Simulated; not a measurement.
NaCl (started from an entry of an open crystallographic database), relaxed with r2SCAN, was run under altered settings. All numbers are computed, without spin polarisation but where a row says otherwise.

```
Na Cl
1.0
     0.00000    2.80273    2.80273
     2.80273    0.00000    2.80273
     2.80273    2.80273    0.00000
Na Cl
1 1
Direct
  0.00000 0.00000 0.00000
  0.50000 0.50000 0.50000
```

The base run's other keys:
```yaml
kpoints:
  mp_grid: { grid: [6, 6, 6] }
hamiltonian:
  xc: r2scan
scf:
  occupations: { method: fixed }
  n_extra_bands: 4
```

It takes 6 iterations with 1139 plane waves at 500 eV and 16 k points, and leaves a mean stress of +0.04 GPa. The gap over this mesh is 5.975 eV. It ran on 4 threads of Arm Neoverse N1 (shared host).

Outcomes, with energy and stress as changes against the base:
```csv
setting,outcome,ΔF (meV/atom),Δ mean stress (GPa),gap on the mesh (eV),iterations,wall time
scf.mixing.preconditioner: none,converged,0.0,0.00,5.975,6,1.1 s
hamiltonian.dispersion: d3bj,"converged, warned",-104,-0.78,5.975,6,1.1 s
scf.occupations: cold 0.5,converged,0.0,0.00,5.975,6,1.1 s
accuracy: low,converged,0.0,0.00,5.975,6,0.98 s
scf.mixing.beta: 0.05,converged,0.0,0.00,5.975,9,1.3 s
scf.occupations: gaussian 0.001,converged,0.0,0.00,5.975,6,1.1 s
scf.occupations: cold 0.001,converged,0.0,0.00,5.975,6,1.1 s
scf.occupations: fermi_dirac 0.5,converged,-0.3,+0.01,5.976,6,1.1 s
scf.occupations: fermi_dirac 0.001,converged,0.0,0.00,5.975,6,1.1 s
"kpoints.mp_grid.grid: [2, 2, 2]",converged,+126,+2.03,5.889,6,0.83 s
scf.convergence.dr2_threshold: 1e-12,converged,0.0,0.00,5.975,8,1.2 s
scf.occupations: cold 0.2,converged,0.0,0.00,5.975,6,1.1 s
basis.ecutwfc: 350,"converged, warned",+3.7,+0.01,5.976,6,0.87 s
scf.convergence.dr2_threshold: 0.01,"converged, warned",0.0,0.0,5.975,6,1.2 s
```
A dash marks a value that wasn't obtained or can't be compared. Stress is positive in compression. The base took 1.1 s.

- hamiltonian.dispersion: d3bj. The free energy moves by -104 meV an atom, the mean stress by -0.78 GPa and the gap on the mesh by 0.000 eV (to 5.975). A pairwise correction adds to energy, forces and stress after the SCF and leaves the bands alone. Warned: dispersion damping borrowed.
- kpoints.mp_grid.grid: [2, 2, 2]. The free energy moves by +126 meV an atom, the mean stress by +2.03 GPa and the gap on the mesh by -0.086 eV (to 5.889). The mesh is too coarse.
- basis.ecutwfc: 350. 645 plane waves in place of 1139. The free energy moves by +3.7 meV an atom, the mean stress by +0.01 GPa and the gap on the mesh by +0.001 eV (to 5.976). The basis is too small: these are errors of the cutoff. Warned: cutoff below recommended.
- scf.convergence.dr2_threshold: 0.01. It converges in 6 iterations, as the base does. Even so loose a threshold leaves the results unchanged here, which can't be counted on. Warned: force scf threshold loose, stress scf threshold loose.

Within 1 meV an atom, 0.1 GPa and 0.005 eV of the base stay: scf.mixing.preconditioner: none; scf.occupations: cold 0.5; accuracy: low; scf.mixing.beta: 0.05; scf.occupations: gaussian 0.001; scf.occupations: cold 0.001; scf.occupations: fermi_dirac 0.5; scf.occupations: fermi_dirac 0.001; scf.convergence.dr2_threshold: 1e-12; scf.occupations: cold 0.2; scf.convergence.dr2_threshold: 0.01.
